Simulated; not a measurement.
AlAs, 2 atoms in the cell. Symmetry: F-43m, No. 216, cubic system. Conventional cell: a = 5.661 Å, b = 5.661 Å, c = 5.661 Å, α = 90.00°, β = 90.00°, γ = 90.00°. As (site symmetry -43m) is surrounded by 4 Al at 2.45 Å. Al (site symmetry -43m) is surrounded by 4 As at 2.45 Å. 

- Program: an electronic-structure code
- Task: Born charges and dielectric tensor
- Functional: PBEsol
- Potentials or basis: all-electron PAW datasets made for the crystal
- Cutoff: 200 eV (chosen from the basis error)
- k mesh: 8 × 8 × 8
- Occupations: fixed
- Spin: no spin polarisation

Potentials or basis: all-electron PAW datasets made for the crystal.

Run with:

```console
$ dft run input.yaml --threads 1 --pin off --max-ram 3072MiB --backend cpu --events-out ev --progress --plain --runs-dir out
```

Hardware: 1 thread of Intel(R) Xeon(R) Platinum 8259CL CPU @ 2.50GHz (Skylake/Cascade Lake) (shared host).

Q: Estimate the wall time of this run.

A: It took 67 s on 1 thread of Intel(R) Xeon(R) Platinum 8259CL CPU @ 2.50GHz (Skylake/Cascade Lake) (shared host), peak memory 1 GiB. Counts: scf iterations 9, plane waves 283, k points 95, bands 8.
